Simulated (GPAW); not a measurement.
Set up this calculation in GPAW 26.7.0, as an ASE script.

- Task: relaxation of cell and atoms
- Functional: PBEsol
- Potentials or basis: PAW data sets generated in the run's folder for this functional
- Cutoff: 600 eV
- Basis: pw
- k mesh: 11 × 11 × 11
- Occupations: fermi-dirac, width 0.05 eV
- Spin: no spin polarisation
- Target pressure: 5 GPa
- Maxiter: 150
- Optimizer: BFGS
- Fmax: 0.02 eV/Å
- Max steps: 60
- Target pressure: 5 GPa
- Convergence: density=1e-05 forces=0.0001

Nb:

```
Nb
1.0
    -1.66395    1.66395    1.66395
     1.66395   -1.66395    1.66395
     1.66395    1.66395   -1.66395
Nb
1
Direct
  0.00000 0.00000 0.00000
```

The input as run:

run.py

```python
from ase import Atoms
from ase.filters import FrechetCellFilter
from ase.io import write
from ase.optimize import BFGS
from ase.units import GPa
from gpaw import GPAW, PW, setup_paths

setup_paths.insert(0, '.')

atoms = Atoms(['Nb'],
              cell=[[-1.66395, 1.66395, 1.66395],
                    [1.66395, -1.66395, 1.66395],
                    [1.66395, 1.66395, -1.66395]],
              scaled_positions=[[0.0, 0.0, 0.0]],
              pbc=True)

calc = GPAW(mode=PW(600),
            xc='PBEsol',
            kpts={'size': (11, 11, 11), 'gamma': True},
            occupations={'name': 'fermi-dirac', 'width': 0.05},
            nbands=15,
            convergence={'density': 1e-05, 'forces': 0.0001},
            maxiter=150,
            txt='gpaw.txt')
atoms.calc = calc
opt = BFGS(FrechetCellFilter(atoms, scalar_pressure=5 * GPa), trajectory='relax.traj', logfile='-')
done = opt.run(fmax=0.02, steps=60)
calc.write('gs.gpw')
write('result.traj', atoms)
print('Converged:', done)
print('Cell:', atoms.cell.cellpar().round(4))
print('Volume:', round(atoms.get_volume(), 4))
print(atoms.get_scaled_positions().round(5))
```

Potentials or basis: PAW data sets generated in the run's folder for this functional, pw.

Command:

```sh
$ gpaw-setup -f PBEsol Nb
$ OMP_NUM_THREADS=1 python run.py
```

Results of the run:

The relaxed volume is 17.05 Å³/atom, the relaxed cell is a = 2.808 Å, b = 2.808 Å, c = 2.808 Å, α = 109.47°, β = 109.47°, γ = 109.47° and the space group after relaxing (to 0.05 Å) is Im-3m (No. 229). The energy change on relaxing (the enthalpy is what falls) is -16.4 meV/atom, the ionic steps are 3 and the pressure after relaxing is 5.1 GPa. The band gap on the k mesh is none (metal or under the smearing width).

Caveat: the real-space grid changes only in steps as the cell moves.

It took 41 s on 1 thread of Intel(R) Xeon(R) Platinum 8375C CPU @ 2.90GHz (Ice Lake) (shared host), peak memory 0.15 GiB.
